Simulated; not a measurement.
A 5-atom cell of KMgH3 started from a crystallographic database with hydrogen sites as listed, relaxed with r2SCAN. The symmetry is Pm-3m (No. 221, cubic); a = 3.992 Å in the conventional setting, 12.72 Å³ an atom. Around K lie 12 H at 2.82 Å; around Mg lie 6 H at 2.00 Å; around H lie 2 Mg at 2.00 Å and 4 K at 2.82 Å.

The axes x, y and z are those of this cell:
```yaml
crystal:
  lattice:
    - [3.99199, 0.00000, 0.00000]
    - [0.00000, 3.99199, 0.00000]
    - [0.00000, 0.00000, 3.99199]
  atoms:
    - { symbol: K, position: [0.00000, 0.00000, 0.00000] }
    - { symbol: Mg, position: [0.50000, 0.50000, 0.50000] }
    - { symbol: H, position: [0.00000, 0.50000, 0.50000] }
    - { symbol: H, position: [0.50000, 0.00000, 0.50000] }
    - { symbol: H, position: [0.50000, 0.50000, 0.00000] }
```

Unstrained: With PBE the valence top lies at X and the conduction bottom at R, 2.535 eV higher; the smallest vertical gap, at R, is 4.628 eV. With r2SCAN the valence top lies at X and the conduction bottom at R, 3.200 eV higher; the smallest vertical gap, at R, is 5.299 eV. The HSE06 gap is indirect, 3.562 eV (X to R), below the direct gap of 5.855 eV at R. Meshes: PBE 6×6×6, r2SCAN 6×6×6, HSE06 4×4×4. Strains are changes of length per length, and xy shears are angles. After each strain the atoms were relaxed again with r2SCAN within the symmetry that the strain leaves, so tilts or polar shifts that break it weren't tested; points keep the names that they have in the unstrained zone. (Simulation; spin polarisation is off.)

Problem. Estimate what xy shear, engineering strain (angle) -5.75 % does to the gap.

Solution. PBE: the gap goes from 2.535 to 2.502 eV (-0.033 eV); the X points, equivalent before, split by 23 meV, and the valence top lies at those like (0, 0, 1/2). r2SCAN: the gap goes from 3.200 to 3.165 eV (-0.035 eV); the X points, equivalent before, split by 24 meV, and the valence top lies at those like (0, 0, 1/2). HSE06: the gap goes from 3.562 to 3.526 eV (-0.036 eV); the X points, equivalent before, split by 25 meV, and the valence top lies at those like (0, 0, 1/2). The r2SCAN energy rises by 5.6 meV an atom.

Problem. One strain changed the r2SCAN stress by xx -4.63, yy -4.63, zz -4.63 GPa (compression positive) and the gap by -0.534 eV (PBE), -0.572 eV (r2SCAN), -0.605 eV (HSE06). Which kind of strain was it, and roughly how large?

Solution. Isotropic +5.75 % on every length. The pattern of the stress gives the kind; the size needs the stiffness, so it is an estimate.

Problem. One strain changed the r2SCAN stress by xx -0.86, yy -2.93, zz -0.86 GPa (compression positive) and the gap by -0.166 eV (PBE), -0.178 eV (r2SCAN), -0.185 eV (HSE06). Which kind of strain was it, and roughly how large?

Solution. Uniaxial +4.86 % along y, other directions held. The pattern of the stress gives the kind; the size needs the stiffness, so it is an estimate.

The meshes of the hybrids are coarse, so their gaps aren't converged to the digits shown.

Wall-clock times with 5 atoms in the input: PBE single point (4 runs), 0.59 to 1 s each; r2SCAN single point (4 runs), 1.2 to 2.2 s each; HSE06 single point (4 runs), 9.6 to 12 s each. They ran on 4 threads of Arm Neoverse V2. Launch command: `dft run input.yaml --threads 4 --pin off --max-ram 4608MiB --backend cpu --events-out ev --progress --plain --runs-dir out`. Each time covers all that its run computed. The hosts were shared with other jobs. The program was a development build.
